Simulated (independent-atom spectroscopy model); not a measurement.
## Electron backscattering and penetration of HfPd₃

Material: HfPd₃, density 13.266 g/cm³ (from a cell in the Crystallography Open Database). Simulated by single-scattering Monte Carlo in a thick homogeneous target (6000 tracks per energy, so values carry statistical noise): Dirac partial-wave elastic cross sections of free atoms and continuous slowing down by the Joy-Luo formula, without straggling or secondary electrons. Tracks are followed down to 3 % of the beam energy or 100 eV, whichever is larger.

Input settings:

```yaml
task: "sem"
elements: ["Hf", "Pd"]
counts: [1, 3]
density: 13.266   # g/cm^3
beam_energy: [7, 15, 25]   # keV
tilt: 70   # deg
```

Beam tilt 70° from the normal.

| beam (keV) | backscatter coefficient | mean exit energy / beam energy | depth holding 99 % of tracks (nm) | median deposition depth (nm) | radius holding 90 % of exits (nm) |
| --- | --- | --- | --- | --- | --- |
| 7 | 0.63 | 0.82 | 120 | 29 | 71 |
| 15 | 0.66 | 0.84 | 390 | 100 | 220 |
| 25 | 0.65 | 0.85 | 910 | 240 | 500 |

Run: 0.88 s of CPU time on 1 thread of Intel(R) Xeon(R) Processor @ 2.60GHz (shared host), peak memory 0.87 GiB.
